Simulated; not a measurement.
## Field gradients of Mo2C from run to run

Cell of run 1: a COD entry.

Space group Pbcn (No. 60); a = 4.7350, b = 6.0250, c = 5.2100 Å.

| site | Wyckoff | site symmetry | x | y | z |
| --- | --- | --- | --- | --- | --- |
| Mo | 8d | 1 | 0.2450 | 0.1250 | 0.0830 |
| C | 4c | .2. | 0.0000 | 0.3750 | 0.2500 |

One atom of each set is listed.

Relaxed positions (PBE, cell held):

Mo (0.2461, 0.1227, 0.0794)
C (0.0000, 0.3773, 0.2500)

All runs are DFT with the program (plane waves and PAW, scalar-relativistic unless spin–orbit coupling is named, Γ-centred meshes, Fermi–Dirac smearing where given) in this cell.

Run 1: PBE, gradients read without the response of the cores, atoms as given; 420 eV, 7×6×7 k-points, smearing 0.05 eV.
Run 2: PBE, gradients read without the response of the cores, atoms relaxed; 420 eV, 7×6×7 k-points, smearing 0.05 eV.
Run 3: r2SCAN, gradients read without the response of the cores, at the relaxed atoms; 500 eV, 7×6×7 k-points, smearing 0.05 eV.
Run 4: PBE with spin–orbit coupling, gradients read without the response of the cores, at the relaxed atoms; 420 eV, 7×6×7 k-points, smearing 0.05 eV.

```
run   Mo V_zz (η)    C V_zz (η)
  1  -6.94 (0.44)   0.22 (0.26)
  2  -6.27 (0.59)  -0.23 (0.81)
  3  -6.62 (0.60)  -0.23 (0.74)
  4             ?             ?
```

V_zz in 10²¹ V/m².

(1) Estimate the row of run 4.

## Answers

(1) Mo: -6.23 (0.59); C: -0.23 (0.82). It lies nearest to run 2, from whose tensors on these sites it differs by 0.04 at most (largest principal value of the difference, on Mo). Taken one at a time, the positions of the atoms (as given or relaxed) move the tensors on these sites by up to 0.76 (largest principal value of the change, on Mo), the functional (r2SCAN with its higher cutoff) by 0.36 (Mo), spin–orbit coupling by 0.04 (Mo). On some sites the largest principal value moves to another axis from run to run, and the sign of V_zz can flip with it.

In runs 1, 2, 3, 4 there is no gap above 0.1 eV, so the gradients can move by 10 % or more with the k-mesh. In run 1 the atoms aren't at the calculated equilibrium (largest force 0.55 eV/Å).

Timing: 4 timed runs behind this (inputs of 12 atoms) needed 22 s to 3.5 min of wall time each, on one thread of Intel Xeon 6975P-C (Granite Rapids). Launch command: `dft run input.yaml --threads 1 --pin off --max-ram 3072MiB --backend cpu --events-out ev --progress --plain --runs-dir out`. The hosts were shared, so the times are rough. The program was a development build.
